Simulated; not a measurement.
Cd on a Ga site in Ga2O3

Computed with a plane-wave PAW code (scalar-relativistic, PAW set soft_2): PBEsol, collinear spin where a state has unpaired electrons to hold, 420 eV cutoff, k-mesh 2×2×2 shifted by half a step.

The relaxed host crystal (Kohn–Sham gap 2.22 eV over the whole zone):

```xyz
10
Lattice="6.1387 -1.5237 0.0036 6.1387 1.5237 0.0036 -1.3804 0.0000 5.6442" Properties=species:S:1:pos:R:3 pbc="T T T"
Ga    3.2437    0.0000    3.8711
Ga    7.6533    0.0000    1.7803
Ga   10.8837    0.0000    1.1614
Ga    0.0133    0.0000    4.4900
O     5.1578    0.0000    4.2033
O     5.7392    0.0000    1.4481
O     9.5471    0.0000    2.4738
O     1.3498    0.0000    3.1776
O     1.8779    0.0000    0.6197
O     9.0191    0.0000    5.0317
```

Supercell of 40 atoms, rows of the matrix [[0,-1,-1],[-2,1,0],[-2,2,-1]] times the cell vectors; Cd on a Ga site at (0.341, 0.341, 0.685) in fractions of the cell above. Atoms are relaxed at the host's cell; charged cells sit in a uniform background.

The defect was relaxed in the charges 0, -1. Distances from the Cd atom (Å), by shell of the perfect crystal:

| shell | perfect crystal | state A | state B |
| --- | --- | --- | --- |
| 3 O | 1.95 | 2.16 (2.13 to 2.18) | 2.15 (2.12 to 2.16) |
| 3 O | 2.06 (2.02 to 2.08) | 2.30 (2.25 to 2.32) | 2.24 |
| 2 Ga | 3.05 | 3.07 | 3.09 |
| 2 Ga | 3.11 | 3.20 (3.19 to 3.21) | 3.17 (3.16 to 3.18) |

| state | moment of the cell (μB) | moment on Cd (μB) | gap of the cell on the mesh (eV) | carriers |
| --- | --- | --- | --- | --- |
| A | 0.00 | 0.00 | 2.90 | none in the bands |
| B | 1.00 | 0.11 | 0.00 | in a band of the host or near its edge |

On this mesh the host's own supercell has a gap of 3.17 eV.

Problem. Which state has which charge?

Solution. A has charge -1; B has charge 0.

At charge 0 a carrier lies in a band of the host or at its edge (levels aligned by the semicore states), so it isn't shown to be bound to the defect (semilocal functionals spread carriers too far and can miss a bound one), and no level is taken from that state.

No formation energy is given, since the neutral cell holds a carrier in a band.

Caveats: semilocal functionals make gaps too small, which shifts levels too; small supercell, so energies and levels can be off by tenths of an eV; only one start was made, so other minima are possible.

Cost: 6 of the runs behind this needed 6.2 s to 3.7 min of wall time each (median 29 s), on 8 threads of Arm Neoverse V2. Of these: PBEsol single point (40 atoms), 6.2 s; PBEsol cell relaxation (10 atoms), 15 s; PBEsol relaxation (2 runs, 40 atoms), 42 s to 3 min each; PBEsol phonon run, 3.7 min. Launch command: `dft run input.yaml --threads 8 --pin off --max-ram 16384MiB --backend cpu --events-out ev --progress --plain --runs-dir out`. The times give a sense of scale, and aren't a controlled comparison. The machines were shared, so the times are rough. The program was a development build.
